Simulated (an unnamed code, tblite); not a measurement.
## A script for Zn2SeS (GFN2-xTB)

These are simulated results from tblite 0.8.0, not measurements. The cell began as a database structure and was relaxed with r2SCAN in plane waves (unnamed code). It may be hypothetical. All runs are without spin polarisation.

Space group R3m (No. 160), trigonal; a = 3.908 Å, c = 19.162 Å in the conventional setting, 21.12 Å³ an atom. Zn is surrounded by 1 S at 2.33 Å and 3 Se at 2.42 Å; Zn is surrounded by 3 S at 2.37 Å and 1 Se at 2.45 Å; Se is surrounded by 4 Zn at 2.42–2.45 Å; S is surrounded by 4 Zn at 2.33–2.37 Å.

tblite solves periodic systems at the zone centre alone, so the script builds a cluster of 3×3×1 conventional cells (108 atoms), which folds in a coarse mesh of k points.

run.py reads:

```python
import json
from ase import Atoms
from ase.build import make_supercell
from ase.units import Bohr, GPa, Hartree
from tblite.interface import Calculator

atoms = Atoms(['Zn', 'Zn', 'Se', 'S'],
              cell=[[1.953922, 1.128097, 6.387267], [-1.953922, 1.128097, 6.387267], [0.0, -2.256195, 6.387267]],
              scaled_positions=[[0.003774, 0.003774, 0.003774], [0.496394, 0.496394, 0.496394], [0.624441, 0.624441, 0.624441], [0.12539, 0.12539, 0.12539]],
              pbc=True)
cluster = make_supercell(atoms, [[0, 3, -3], [3, -3, 0], [-1, -1, -1]])
calc = Calculator('GFN2-xTB', cluster.numbers, cluster.positions / Bohr, lattice=cluster.cell[:] / Bohr, periodic=cluster.pbc)
calc.set('temperature', 0.02 / Hartree)
calc.set('max-iter', 150)
res = calc.singlepoint()
levels = res.get('orbital-energies') * Hartree
nv = round(res.get('orbital-occupations').sum() / 2)
cells = len(cluster) // len(atoms)
out = {'energy_per_cell': res.get('energy') * Hartree / cells, 'homo': levels[nv - 1], 'lumo': levels[nv],
       'stress': (-res.get('virial') * Hartree / cluster.get_volume() / GPa).tolist(), 'charges': res.get('charges')[:len(atoms)].tolist(), 'electrons': 2 * nv / cells}
json.dump(out, open('results.json', 'w'))
for key, value in out.items():
    print(key, value)
```

Command: `python run.py`.

Output:

```
------------------------------------------------------------
  cycle        total energy    energy error   density error
------------------------------------------------------------
      1     -177.4246395625  -1.7789592E+02   4.4535485E-01
      2     -189.9654643468  -1.2540825E+01   3.1294853E-01
      3     -205.6745923933  -1.5709128E+01   1.4952482E-01
      4     -206.8356649909  -1.1610726E+00   1.2502860E-01
      5     -208.6693290005  -1.8336640E+00   5.9185297E-02
      6     -209.1940763565  -5.2474736E-01   3.1428273E-02
      7     -209.3195471740  -1.2547082E-01   1.8743747E-02
      8     -209.3867728075  -6.7225633E-02   4.0782525E-03
      9     -209.3867613931   1.1414341E-05   4.0906505E-03
     10     -209.3765681681   1.0193225E-02   7.8410607E-03
     11     -209.3873320208  -1.0763853E-02   6.0971674E-04
     12     -209.3872824235   4.9597274E-05   6.3196273E-04
     13     -209.3873207322  -3.8308674E-05   3.8916250E-04
     14     -209.3873444658  -2.3733629E-05   2.9266772E-05
     15     -209.3873444418   2.4002816E-08   2.1112052E-05
     16     -209.3873444046   3.7240568E-08   2.1959740E-05
     17     -209.3873444743  -6.9727207E-08   1.2771949E-05
------------------------------------------------------------

energy_per_cell -211.02666144840492
homo -9.979351050799803
lumo -7.77933561082344
stress [[4.723832801176732, -1.1091696968902164e-05, -3.4511099645544026e-07], [-1.1091696968633227e-05, 4.723827469133176, 6.167292467544738e-06], [-3.4511099648470196e-07, 6.167292467601509e-06, 3.7550370951340604]]
charges [0.18465669365603066, 0.22784263747518474, -0.12185791536824131, -0.29063975944237136]
electrons 16.0
```

The cycle table is in hartree for the whole cluster, and the lines after it are in eV (the energy for one cell). The printed stress is in GPa and positive in compression, and the pressure is its mean diagonal.

GFN2-xTB gives a gap of 2.20 eV. On the same cell, plane-wave PBE (unnamed code, 8×8×8 k points and the special points) gives a gap of 1.48 eV and r2SCAN a gap of 2.04 eV; on shared hosts these took about 20 and 48 core-seconds on the 4-atom cell. Semilocal gaps usually lie below measured ones. xTB was fitted to molecules, so gaps, charges and pressures of solids can be far off, and the gap also depends on the size of the cluster.

The same script was run on cells scaled at fixed shape and fractional coordinates:

```
volume (Å³/atom)  energy (meV/atom)  pressure (GPa, positive in compression)  gap (eV)
           18.58              134.5                                    13.73      3.91
           19.85               48.7                                     8.23      2.98
           21.12                0.0                                     4.40      2.20
           22.39              -21.7                                     1.40      1.57
           23.65              -22.7                                    -0.93      1.08
```

A Birch-Murnaghan fit puts the minimum at 23.09 Å³/atom, 9.3 % above the given cell, with a bulk modulus of 39.6 GPa at fixed shape.

xTB was fitted mostly to molecules, and a small cluster samples few k points, so gaps, pressures and kinks along a curve can be far from a solid's.

The runs are scalar-relativistic, without spin-orbit coupling.
